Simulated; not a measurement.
# Defects and dopants in MgO

Calculated with a plane-wave PAW code (scalar-relativistic, PAW set soft_2), not measured. The host crystal, relaxed (Kohn–Sham gap 4.46 eV):

```cif
data_structure
_symmetry_space_group_name_H-M 'Fm-3m'
_symmetry_Int_Tables_number 225
_cell_length_a 4.2536
_cell_length_b 4.2536
_cell_length_c 4.2536
_cell_angle_alpha 90.000
_cell_angle_beta 90.000
_cell_angle_gamma 90.000
_cell_volume 76.96
loop_
_atom_site_label
_atom_site_type_symbol
_atom_site_symmetry_multiplicity
_atom_site_Wyckoff_symbol
_atom_site_fract_x
_atom_site_fract_y
_atom_site_fract_z
_atom_site_occupancy
Mg1 Mg 4 a 0.00000 0.00000 0.00000 1
O1 O 4 b 0.50000 0.00000 0.00000 1
```

Atoms are relaxed in small periodic supercells at the host's cell. Formation energies are those of the neutral defect, with atoms from and to the elements' standard states and no corrections; they are left out where an element with a U changes, an open 4f shell is known to end too high at times, atoms moved far or the cell holds a carrier in a band. Levels (charge-transition levels between lowest states, in eV over the host's valence band top) are given only between neighbouring charges that were both run, relaxed alike and hold no carrier in the host's bands; gaps are mostly too small at this level of theory, and levels shift with them. Distances are those to the atoms of the nearest element, out to 1.25 times the shortest (mean and range); atoms of other elements can lie among them. They are left out where the atom moved off its site or the cell is too small to hold the shell. Moments under 0.05 μB aren't shown.

```csv
defect,method,host atoms,formation energy (eV),"nearest element, host → defect (Å)",levels (eV),notes
Lu on a Mg site,PBE,32,–,?,–,a d e
Hg on a Mg site,PBE,32,6.70,6 O: 2.13 → 2.28,–,a
Pb on a Mg site,PBE,32,7.10,6 O: 2.13 → 2.33,–,a
O vacancy,PBE,32,6.61,6 Mg: 2.13 → 2.14,"(+2/+1) 1.42, (+1/0) 2.57",b c
Mg vacancy,PBE,32,–,6 O: 2.13 → 2.23,–,c e
```

Notes: a, atoms kept the symmetry of the start, so a distorted state could lie lower; b, the moment set at the start was not kept; c, one start alone; d, state may not be the lowest; e, the neutral cell holds a carrier in a band of the host.

**Question.** Fill in the withheld row.

**Answer.** nearest element, host → defect (Å): 6 O: 2.13 → 2.18.

Among the PBE rows the formation energy rises in the order O vacancy (6.61), Hg on a Mg site (6.70), Pb on a Mg site (7.10).

Caveats: small cells.

Timing: 25 of the runs behind this needed 0.51 to 93 s of wall time each (median 3.7 s), on 8 threads of Arm Neoverse V1 or Arm Neoverse V2. Of these: PBE single point (4 runs, 32 atoms), 1.2 to 1.9 s each; PBE cell relaxation (4 runs, 2 atoms), 1.5 to 1.8 s each; PBE phonon run (3 runs), 3.7 to 4.5 s each; PBE relaxation (10 runs, 31 to 32 atoms), 3.7 to 93 s each. Launch command: `dft run input.yaml --threads 8 --pin off --max-ram 16384MiB --backend cpu --events-out ev --progress --plain --runs-dir out`. This isn't a like-for-like benchmark. The machines were shared, and the program was a development build.
